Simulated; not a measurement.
Computed with an electronic-structure code (plane waves, PAW, 420 eV cutoff): PBE, scalar-relativistic, no spin polarisation, Γ-centred 8×8×4 mesh, 0.05 eV Gaussian smearing; PAW files: the program's generated set soft_2.

The calculation on XAl2Ge2, where X is one element, gave:

```
Space group                                           : P-3m1 (No. 164)
Conventional cell                                     : a = 4.281 Å, b = 4.281 Å, c = 6.440 Å, α = 90.00°, β = 90.00°, γ = 120.00°
Volume                                                : 20.45 Å³/atom
Band gap                                              : zero (metallic)
Density of states at the Fermi level                  : 0.33 states/(eV·atom)
Bader charges                                         : X 1.49; Al 1.52; Ge -2.27 e
f electrons (orthogonalised atomic orbitals)          : X 13.99
Formation energy from the elements (0 K, uncorrected) : -0.34 eV/atom
Bulk modulus (Birch–Murnaghan)                        : 72 GPa
Pressure derivative B0′                               : 4.6
```

Sites: X on 1a, Al on 2d, Ge on 2d.

Which element is X?
A. Tm
B. Lu
C. Ta
D. Yb

B. X is Lu, so the compound is LuAl2Ge2.

The chain of runs began from a cell as deposited in COD, expanded in volume.

No spin–orbit coupling, a notable omission for heavy elements. The cell is a metal with an odd number of electrons, and spin polarisation wasn't tried.

Wall time of the runs with 5 atoms in the input, where recorded: PBE fixed-volume relaxation (7 runs), 2.2 to 2.8 s each; PBE single point, 11 s. They ran on 4 threads of AMD EPYC 9R45 (Zen 5). Launch command: `dft run input.yaml --threads 4 --pin off --max-ram 8192MiB --backend cpu --events-out ev --progress --plain --runs-dir out`. This isn't a like-for-like benchmark. The hosts were shared, so the times are rough. The program was a development build.
